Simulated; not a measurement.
**AlGaN2: an axial (c/a) deformation path**

The task here is to estimate one member of a computed series from the others.

Program: an electronic-structure code. Level of theory: DFT LDA, scalar-relativistic, plane waves, PAW. These are calculated values, not measurements.

## The system as given

Symmetry: P3m1, No. 156, trigonal system. The conventional cell has a = 3.119 Å, b = 3.119 Å, c = 5.052 Å, α = 90.00°, β = 90.00°, γ = 120.00°. Around Al (site symmetry 3m) lie 4 N at 1.88 to 1.89 Å. Ga (site symmetry 3m) is surrounded by 4 N at 1.92 to 1.94 Å. N (site symmetry 3m) has 3 Al at 1.89 Å and 1 Ga at 1.94 Å as nearest neighbours. N (site symmetry 3m) has 1 Al at 1.88 Å and 3 Ga at 1.92 Å as nearest neighbours.

Structure file:

```
Al Ga N
1.0
     3.11940    0.00000    0.00000
    -1.55970    2.70148    0.00000
     0.00000    0.00000    5.05209
Al Ga N
1 1 2
Direct
  0.00000 0.00000 0.99952
  0.66667 0.33333 0.49720
  0.66667 0.33333 0.11284
  0.00000 0.00000 0.62684
```

It goes back to an entry of the Materials Project, which need not be the stable form.

This cell was relaxed beforehand with the same method: volume 10.64 Å³/atom, gap on the mesh 3.09 eV.

Set-up of the first run:

At fixed volume and fractional coordinates, lengths along (0.000, 0.000, 1.000) are scaled against those across it; ρ is that ratio over its starting value.

Input file input.yaml:

```yaml
crystal:
  lattice:
    - [3.2930504094, 0.0, 0.0]
    - [-1.6465252047, 2.8518653105, 0.0]
    - [0.0, 0.0, 4.5333291999]
  atoms:
    - { symbol: Al, position: [0.0, 0.0, 0.9995151838] }
    - { symbol: Ga, position: [0.6666666667, 0.3333333333, 0.4972036934] }
    - { symbol: "N", position: [0.6666666667, 0.3333333333, 0.112842996] }
    - { symbol: "N", position: [0.0, 0.0, 0.6268381368] }
basis:
  ecutwfc: 420
kpoints:
  mp_grid: { grid: [12, 12, 6] }
hamiltonian:
  xc: lda
scf:
  occupations: { method: gaussian, width: 0.05 }
output:
  forces: true
  stress: true
  eigenvalues: true
```

Run with:

```
> dft run input.yaml --threads 1 --pin off --max-ram 2560MiB --backend cpu --events-out ev --progress --plain --runs-dir out
```

Steps of the session up to this table: ρ = 0.850; ρ = 1.200; Point ρ = 0.920; ρ = 1.100; Point ρ = 0.960; Point ρ = 1.050; At ρ = 0.800; At ρ = 1.300.

One of the session's tables, all rows but one given; the rest of the session is left out.

It belongs to the step «The scan collected». The scan, with free energies counted from the undisturbed cell:

```
    ρ  ΔE (meV/atom)  pressure (GPa)  gap on the mesh (eV)
0.800          512.9            15.0                  2.70
0.850          264.6             7.6                  2.83
0.920           67.1             1.7                  3.00
0.960           15.8             0.3                  3.11
1.000            0.0             0.0                  3.09
1.050              ?               ?                     ?
1.100           79.9             2.8                  2.54
1.200          281.2             9.2                  1.50
1.300          561.4            17.7                  0.25
```

**Question.** Estimate the row for ρ = 1.050.

Worked estimate for «ΔE (meV/atom)». A straight line through the neighbours (1.000, 0.0) and (1.100, 79.9) gives 0.0 + (79.9 − 0.0) × (1.050 − 1.000) / (1.100 − 1.000) = 40.0; a parabola fitted to 4 rows on both sides gives 24.4.

As computed: ΔE (meV/atom): 21.3; pressure (GPa): 0.9; gap on the mesh (eV): 2.88. In «ΔE (meV/atom)» the line misses by +18.7 and the parabola by +3.1.

Wall-clock times with 4 atoms in the input, where recorded: LDA single point (8 runs), 14 to 18 s each on one thread of AMD EPYC (Zen 3); LDA cell relaxation, 27 s on one thread of Intel Xeon 6975P-C (Granite Rapids). The times give a sense of scale, and aren't a controlled comparison. The hosts were shared with other jobs. The program was a development build.
